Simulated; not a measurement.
# How BAsO4 stores the work of compression

The calculation used DFT LDA, scalar-relativistic, plane waves, PAW. (420 eV cutoff, 8×8×8 k-mesh, Gaussian smearing of 0.02 eV, no spin polarisation)

The relaxed crystal:

```yaml
crystal:
  lattice:
    - [-2.21930, 2.21930, 3.37086]
    - [2.21930, -2.21930, 3.37086]
    - [2.21930, 2.21930, -3.37086]
  atoms:
    - { symbol: B, position: [0.75000, 0.25000, 0.50000] }
    - { symbol: As, position: [0.00000, 0.00000, 0.00000] }
    - { symbol: O, position: [0.41002, 0.29596, 0.44042] }
    - { symbol: O, position: [0.70404, 0.14446, 0.11406] }
    - { symbol: O, position: [0.85554, 0.96960, 0.55958] }
    - { symbol: O, position: [0.03040, 0.58998, 0.88594] }
```

Cell and atoms were relaxed at each target pressure within the start's symmetry (I-4), at zero temperature; other phases can be more stable under pressure. H = E + PV with P the target; E is the free energy at the smearing used, whose derivative the pressure is, per atom and counted from zero pressure. The mesh named is that at zero pressure; some other pressures ran on another.

| P (GPa) | V (Å³/atom) | E − E0 (meV) | H − H0 (meV) |
| --- | --- | --- | --- |
| 0 | 11.068 | 0.0 | 0.0 |
| 1 | 10.868 | 0.6 | 68.4 |
| 4 | 10.342 | 8.5 | 266.7 |
| 12 | 9.300 | 58.5 | 755.0 |
| 25 | 8.293 | 169.6 | 1463.6 |
| 50 | 7.413 | 366.7 | 2680.1 |
| 90 | 6.673 | 681.3 | 4429.7 |

**Question.** Thermodynamics gives dH/dP = V along a relaxed path. Integrate V over P by the trapezoid rule and compare with the computed enthalpies.

**Answer.** With 1 eV/Å³ = 160.22 GPa, each step adds the mean volume times ΔP / 160.22:
```
P (GPa)  ∫V dP (meV) H − H0 (meV) difference (meV)
      1         68.5          68.4               0.0
      4        267.0         266.7               0.3
     12        757.4         755.0               2.4
     25       1471.2        1463.6               7.6
     50       2696.5        2680.1              16.4
     90       4454.9        4429.7              25.2
```

V(P) curves upward, so the trapezoid rule runs high; integrating a smooth curve through the same points (P as a polynomial of degree 4 in ln V) puts that excess at about 24.4 meV at 90 GPa, against the 25.2 meV found.

**Question.** At 90 GPa, how much of the enthalpy change is stored energy and how much is the PV term?

**Answer.** E rises by 681 meV/atom and PV is 90 × 6.673 / 160.22 = 3748 meV/atom, so PV makes 85 % of ΔH. So between rival structures at high pressure a small difference in volume can outweigh the difference in energy: 1 % of this volume is worth 37.5 meV/atom at this pressure.

**Question.** What bulk modulus do the lowest pressures give?

**Answer.** From the pressures that the runs reached, -1.01 GPa (11.286 Å³) and 0.99 GPa (10.868 Å³), B = −ΔP/Δln V = 2.00 / 0.0378 = 53 GPa, a mean over that range.

**Question.** The gap is 4.698 eV at -1.01 GPa and 4.741 eV at 0.99 GPa. What pressure coefficient and volume deformation potential follow?

**Answer.** dE_g/dP = 21.6 meV/GPa, and a_V = dE_g/d ln V = −B dE_g/dP = -1.14 eV. If the edges move to other points of the zone within the range, this is a mean of two slopes. Gaps are Kohn–Sham gaps over the whole zone.

Cost: 15 of the runs behind this (inputs of 6 atoms) needed 19 s to 3.1 min of wall time each (median 87 s), on one thread of Arm Neoverse V1 or Arm Neoverse V2. Of these: LDA cell relaxation, 1.9 min. Launch command: `dft run input.yaml --threads 1 --pin off --max-ram 2560MiB --backend cpu --events-out ev --progress --plain --runs-dir out`. The hosts were shared with other jobs. The program was a development build.
